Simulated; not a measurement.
The system is ZnGeAs2.

```
As Ge Zn
1.0
    -2.83500    2.83500    5.57500
     2.83500   -2.83500    5.57500
     2.83500    2.83500   -5.57500
As Ge Zn
4 2 2
Direct
  0.13900 0.62500 0.01400
  0.87500 0.86100 0.48600
  0.61100 0.12500 0.98600
  0.37500 0.38900 0.51400
  0.25000 0.75000 0.50000
  0.50000 0.50000 0.00000
  0.75000 0.25000 0.50000
  0.00000 0.00000 0.00000
```

Base run:

| Quantity | Value |
| --- | --- |
| Program | unnamed code |
| Functional | r2SCAN |
| Potentials or basis | built-in PAW |
| Cutoff | 500 eV |
| Density cutoff | 2000 eV |
| k mesh | 7 × 7 × 7 |
| Occupations | fermi-dirac, width 0.05 eV |
| Spin | no spin polarisation |

Its results: band gap on the k mesh 0.77 eV, direct; pressure 0.9 GPa; largest force 0.790 eV/Å.

Q: The run is repeated on the same cell with these changes: functional from r2SCAN to PBEsol; cutoff from 500 eV to 420 eV; density cutoff from 2000 eV to 1680 eV. What comes out?

A: Band gap on the k mesh 0.27 eV, direct; pressure 0.5 GPa; largest force 0.871 eV/Å.

r2SCAN gives the wider gap, since meta-GGAs in the generalised Kohn-Sham scheme recover part of the derivative discontinuity.

Caveats: the PAW data sets come from PBE, with cores solved anew for the run's functional, which leaves a small shift of forces and pressure.

Not every run made on this cell is shown here.

Wall-clock times with 8 atoms in the input: PBEsol band structure, 9.5 s; r2SCAN band structure, 18 s. They ran on 4 threads of AMD EPYC 9R45 (Zen 5). Launch command: `dft run input.yaml --threads 4 --pin off --max-ram 11264MiB --backend cpu --events-out ev --progress --plain --runs-dir out`. The times give a sense of scale, and aren't a controlled comparison. The hosts were shared, and the program was a development build.
